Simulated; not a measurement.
## Size effect of resistivity from band structure

Plane-wave DFT, PBEsol, scalar-relativistic PAW potentials, cutoff 420 eV, no spin-orbit coupling; no spin polarisation. Relaxed crystals; Boltzmann transport at 300 K with one relaxation time τ for all states, on bands interpolated from the mesh shown (Fermi–Dirac smearing 0.15 eV in the self-consistent run).

| metal | k mesh | σ/τ xx, yy, zz (10²⁰ Ω⁻¹ m⁻¹ s⁻¹) | N(E_F) (states eV⁻¹ nm⁻³, both spins) |
| --- | --- | --- | --- |
| NbN (Fm-3m) | 16×16×16 | 20.95, 20.95, 20.95 | 44.4 |
| InP₃ (R-3m) | 6×6×6 | 0.97, 0.97, 0.77 | 8.1 |
| Ta₂C (P-3m1) | 18×18×8 | 2.45, 2.45, 2.93 | 15.7 |
| TiC (Fm-3m) | 16×16×16 | 2.67, 2.67, 2.67 | 14.6 |

**Question.** Get the Fermi velocity and ρλ of each, along its best-conducting axis, without knowing τ.

**Answer.** The trace of σ/τ is e²N(E_F)⟨v²⟩, which gives the root mean square velocity. With ρ = 1/((σ/τ)τ) and λ = vτ the time drops out: ρλ = v/(σ/τ).
| metal | v (10⁵ m/s) | ρλ (10⁻¹⁶ Ω m²) |
| --- | --- | --- |
| NbN (Fm-3m) | 9.40 | 4.5 |
| Ta₂C (P-3m1) | 5.58 | 19.0 |
| TiC (Fm-3m) | 5.85 | 21.9 |
| InP₃ (R-3m) | 4.56 | 47.0 |

ρλ measures the inverse of the Fermi surface's area in k space (1/(ρλ) = e²S_F/(12π³ħ) for an isotropic metal), not the velocity: slow d electrons on a large surface can match fast s electrons. Copper's value in the literature is about 6.7×10⁻¹⁶ Ω m².

**Question.** How much resistivity do surfaces and grain boundaries add in a square wire 6 nm wide, with diffuse surfaces, grains as wide as the wire and a reflection coefficient of 0.3?

**Answer.** In the common approximations to Fuchs–Sondheimer and Mayadas–Shatzkes, Δρ = ρλ [3(1 − p)/(4d) + 3R/(2D(1 − R))], with specularity p = 0, R = 0.3, and width d and grain size D both 6 nm, so Δρ = ρλ × 2.32×10⁸ m⁻¹: NbN (Fm-3m) 10.4 μΩ cm, Ta₂C (P-3m1) 44.2 μΩ cm, TiC (Fm-3m) 50.9 μΩ cm, InP₃ (R-3m) 109.2 μΩ cm. The rise is smallest in NbN (Fm-3m). The wire's resistivity is this plus the bulk value, which needs phonon and disorder scattering and wasn't computed, so a small ρλ is needed but not enough: a wire metal must also be stable, stay ordered and resist electromigration and oxidation. One τ for all states gives, as a rule, a lower ρλ than one λ would, by some tens of per cent where velocities vary over the Fermi surface, which flatters d metals against copper, and the values hang on the mesh; the best axis of an anisotropic metal needs oriented grains, and the mean velocity understates λ along it.

Spin-orbit coupling, left out, matters for the members with heavy elements.

Cost: about 29 core-minutes for the runs cited, on AMD EPYC 7R43 (Zen 3), Intel Xeon Platinum 8375C (Ice Lake), Intel Xeon Platinum 8488C (Sapphire Rapids) (shared hosts).